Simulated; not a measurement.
Runs of the program on EuAl2Ge2. Symmetry: P-3m1, No. 164, trigonal system. The conventional cell has a = 4.214 Å, b = 4.214 Å, c = 7.320 Å, α = 90.00°, β = 90.00°, γ = 120.00°. Eu (site symmetry -3m) has 6 Ge at 3.13 Å and 6 Al at 3.60 Å as nearest neighbours. Ge (site symmetry 3m) is surrounded by 4 Al at 2.53 to 2.71 Å. Al (site symmetry 3m) is surrounded by 4 Ge at 2.53 to 2.71 Å.

| task | level | cell | cutoff (eV) | smearing | points for each segment of the path | gap on the mesh (eV) | pressure (GPa) | moment (μB) | largest force (eV/Å) |
| --- | --- | --- | --- | --- | --- | --- | --- | --- | --- |
| band structure | BLYP | as given | 420 | fermi-dirac 0.05 eV | 14 | none | 3.1 | 6.90 | 0.31 |
| band structure | r2SCAN | as given | 500 | fermi-dirac 0.05 eV | 14 | none | (a) | (c) | 0.41 |
| single point | PBE | as given | 420 | gaussian 0.012 eV | - | none | 0.0 | 6.89 | 0.34 |
| relaxation of cell and atoms | BLYP | relaxed | 420 | fermi-dirac 0.05 eV | - | none | 0.0 | (b) | 0.01 |

Alike in all rows: potentials or basis built-in PAW; spin collinear, ferromagnetic start; k mesh 7 × 7 × 4.

Question: Fill in the values left out.

Answer: (a) -0.9; (b) 6.88; (c) 6.95.

Caveats: spin-orbit coupling is left out, which moves the levels of the heavy elements; without U or exact exchange the f levels are misplaced, which can close gaps and shift moments and volumes; the PAW data sets come from PBE, with cores solved anew for the run's functional, which leaves a small shift of forces and pressure (some runs); the magnetic or orbital state may not be the lowest (some runs); the plane-wave basis is chosen anew once the cell has moved, so the energies of steps on either side of that aren't comparable (some runs).

A k mesh can miss the band edges, and the runs leave out spin-orbit coupling on Eu, Ge.

A gap of «none» marks a metal or a gap under the smearing width.

Wall time of the runs with 5 atoms in the input: PBE single point, 3.9 s; BLYP band structure, 8.5 s; BLYP cell relaxation, 13 s; r2SCAN band structure, 20 s. They ran on 2 threads of AMD EPYC 9R45 (Zen 5). Launch command: `dft run input.yaml --threads 2 --pin off --max-ram 5632MiB --backend cpu --events-out ev --progress --plain --runs-dir out`. This isn't a like-for-like benchmark. The hosts were shared, so the times are rough. The program was a development build.
